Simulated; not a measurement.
MnNi3 (Pm-3m); parallel moments.

```yaml
crystal:
  lattice:
    - [3.59300, 0.00000, 0.00000]
    - [0.00000, 3.59300, 0.00000]
    - [0.00000, 0.00000, 3.59300]
  atoms:
    - { symbol: Mn, position: [0.00000, 0.00000, 0.00000] }
    - { symbol: Ni, position: [0.00000, 0.50000, 0.50000] }
    - { symbol: Ni, position: [0.50000, 0.00000, 0.50000] }
    - { symbol: Ni, position: [0.50000, 0.50000, 0.00000] }
```

The geometry is a structure as deposited in COD, held fixed and not relaxed.

Settings: PBE, 8×8×8 k mesh, Fermi–Dirac smearing of 0.03 eV. PAW means the program on its default frozen-core files. Site moments are integrated in spheres about the atoms. Start moments (μB): Mn1 4, Ni2 1.5, Ni3 1.5, Ni4 1.5.

The self-consistent cycle went as follows.

```json
{"iteration": "1", "Harris–Foulkes energy less the last (meV)": "667.332", "density residual (eV)": "3.1e+00", "M (μB)": "5.4231", "∫|m| (μB)": "5.5712"}
{"iteration": "2", "Harris–Foulkes energy less the last (meV)": "337.175", "density residual (eV)": "9.2e-01", "M (μB)": "5.6628", "∫|m| (μB)": "5.9290"}
{"iteration": "3", "Harris–Foulkes energy less the last (meV)": "236.364", "density residual (eV)": "1.7e-01", "M (μB)": "5.4041", "∫|m| (μB)": "5.6939"}
{"iteration": "4", "Harris–Foulkes energy less the last (meV)": "141.906", "density residual (eV)": "1.6e-02", "M (μB)": "5.3797", "∫|m| (μB)": "5.7160"}
{"iteration": "5", "Harris–Foulkes energy less the last (meV)": "81.671", "density residual (eV)": "1.0e-03", "M (μB)": "5.2806", "∫|m| (μB)": "5.6454"}
{"iteration": "6", "Harris–Foulkes energy less the last (meV)": "46.272", "density residual (eV)": "5.3e-03", "M (μB)": "5.2362", "∫|m| (μB)": "5.6255"}
{"iteration": "7", "Harris–Foulkes energy less the last (meV)": "26.810", "density residual (eV)": "4.3e-04", "M (μB)": "5.1794", "∫|m| (μB)": "5.5838"}
{"iteration": "8", "Harris–Foulkes energy less the last (meV)": "15.406", "density residual (eV)": "7.4e-04", "M (μB)": "5.1454", "∫|m| (μB)": "5.5603"}
{"iteration": "9", "Harris–Foulkes energy less the last (meV)": "-0.539", "density residual (eV)": "9.1e-03", "M (μB)": "5.0678", "∫|m| (μB)": "5.5090"}
{"iteration": "10", "Harris–Foulkes energy less the last (meV)": "-0.179", "density residual (eV)": "5.2e-03", "M (μB)": "5.0248", "∫|m| (μB)": "5.4656"}
{"iteration": "11", "Harris–Foulkes energy less the last (meV)": "-0.021", "density residual (eV)": "9.8e-04", "M (μB)": "5.0312", "∫|m| (μB)": "5.4685"}
{"iteration": "12", "Harris–Foulkes energy less the last (meV)": "-0.009", "density residual (eV)": "1.6e-04", "M (μB)": "5.0368", "∫|m| (μB)": "5.4707"}
{"iteration": "13", "Harris–Foulkes energy less the last (meV)": "0.011", "density residual (eV)": "5.3e-06", "M (μB)": "5.0379", "∫|m| (μB)": "5.4703"}
{"iteration": "14", "Harris–Foulkes energy less the last (meV)": "0.000", "density residual (eV)": "1.1e-06", "M (μB)": "5.0370", "∫|m| (μB)": "5.4685"}
{"iteration": "15", "Harris–Foulkes energy less the last (meV)": "0.000", "density residual (eV)": "1.8e-06", "M (μB)": "5.0369", "∫|m| (μB)": "5.4681"}
{"iteration": "16", "Harris–Foulkes energy less the last (meV)": "0.000", "density residual (eV)": "7.2e-09", "M (μB)": "5.0372", "∫|m| (μB)": "5.4683"}
```

Site moments (μB): Mn1 3.26, Ni2 0.60, Ni3 0.60, Ni4 0.60. Cell moment 5.04 μB.

The runs typed with the search for lower states off end where their start leads. None of this fixes the real material's magnetic order: only patterns that fit the cell were computed, at zero temperature, with a functional that can overstate moments.

The run behind this (4 atoms in its input) took 4.4 s of wall time on 2 threads of Intel Xeon Platinum 8581C (Emerald Rapids), with a peak memory of 0.47 GiB. Command: `dft run input.yaml --threads 2 --pin off --max-ram 6144MiB --backend cpu --events-out ev --progress --plain --runs-dir out`. The host was shared, and the program was a development build.
